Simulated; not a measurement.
CuCl2:

```
Cu Cl
1.0
    -2.25486    2.25486    6.85990
     2.25486   -2.25486    6.85990
     2.25486    2.25486   -6.85990
Cu Cl
1 2
Cartesian
  0.0000 0.0000 0.0000
  2.2549 0.0000 0.0000
  0.0000 2.2549 0.0000
```

Measurements of this composition are mostly on another form, of space group No. 12.

Base run:

```yaml
Program: an electronic-structure code
Functional: r2SCAN
Potentials_or_basis: all-electron LAPW, scalar-relativistic
Cutoff: 286 eV (chosen from the basis error)
Basis_error_allowed: 0.002 eV/atom
k_mesh: 8 × 8 × 8
Occupations: fermi-dirac, width 0.05 eV
Spin: no spin polarisation
```

Its results: pressure -0.3 GPa.

**Question.** The run is repeated on the same cell with these changes: functional from r2SCAN to PBEsol. What comes out?

**Answer.** Pressure -0.9 GPa.

Caveats: an odd number of electrons without spin polarisation forces a metal; a magnetic or distorted state may lie lower; the run has no spin polarisation.

Wall-clock times with 3 atoms in the input: PBEsol band structure, 11 s; r2SCAN band structure, 13 s. They ran on 2 threads of AMD EPYC 9R45 (Zen 5). Each time covers all that its run computed. The hosts were shared with other jobs. The program was a development build.
